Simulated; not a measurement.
## TlSbTe$_{2}$: ideal shear of a crystal plane

Theory: DFT PBE, scalar-relativistic, plane waves, PAW. Cutoff 420 eV, Γ-centred 4×8×3 k-points, Gaussian smearing of 0.03 eV. Spin–orbit coupling is left out, which can shift energies with elements as heavy as these. No spin polarisation. Energies are free energies at this smearing, counted from the undisturbed cell; pressure is positive in compression.

Zero of the scan (relaxed at this level; it needn't be the usual structure):

```xyz
12
Lattice="0.0000 2.5972 -7.9505 -4.4984 0.0000 0.0000 -2.2492 11.6872 0.0000" Properties=species:S:1:pos:R:3 pbc="T T T"
Tl   -2.0702   10.7569    0.0000
Tl   -2.0702    2.9654    0.0000
Tl   -4.3194    6.8612    0.0000
Sb   -4.3194    4.2640   -3.9752
Sb   -2.0702    8.1598   -3.9752
Sb   -4.3194   12.0555   -3.9752
Te   -4.3194    1.6669   -2.2552
Te   -2.0702    5.5626   -2.2552
Te   -4.3194    9.4584   -2.2552
Te   -4.3194    6.8612   -5.6953
Te   -2.0702   10.7569   -5.6953
Te   -2.0702    2.9654   -5.6953
```

The cut lies on the cell's a–b face, a (0 1 2) plane (indices in the standard cell, whose axes needn't be the Cartesian ones shown) of area 37.62 Å², between layers 1.77 Å apart. Vector c is tilted by f times 0·a + 1·b (length 4.498 Å) with the atoms' Cartesian places fixed: one unrelaxed fault a cell. The traction is dγ/du, the slope of γ against the slip u in Å. Some rows repeat others by symmetry and weren't run.

| f | γ (mJ/m²) | traction (GPa) |
| --- | --- | --- |
| 0.0000 | 0 | 0.0 |
| 0.1000 | 122 | 5.5 |
| 0.2000 | 500 | 11.4 |
| 0.3000 | 1144 | 16.6 |
| 0.4000 | 1878 | 14.0 |
| 0.5000 | 2223 | 0.0 |
| 0.6000 | 1878 | -14.0 |
| 0.8000 | 500 | -11.4 |

Q: Read off the first barrier and the stress needed to climb it, and compare with Frenkel's sinusoid.

A: The first sampled maximum lies at f = 0.500, a slip of 2.25 Å, with γ ≈ 2223 mJ/m², which stands in for the unstable fault energy γ_us, and the steepest sampled slope before it is 16.6 GPa. A sinusoid γ = γ_us sin²(πu/λ) with its maximum there has λ = 4.50 Å and a largest slope πγ_us/λ = 15.5 GPa (1 mJ/m² per Å = 0.01 GPa). The stand-in is too high: the stress and forces give a traction of 46.2 GPa across the line at this point, so it is no saddle, and slip that bends off the line crosses lower.

Q: Is there a metastable fault on this line?

A: Apart from points where γ returns to about zero, no local minimum shows among the samples, so at this sampling the line offers no fault for a dislocation to split on; a fault can still lie off the line.

The cut is rigid; relaxing the faces lowers these energies and usually the stresses.

Cost: 6 runs of about 11 core-minutes in all, on Intel Xeon Platinum 8581C (Emerald Rapids) (shared hosts).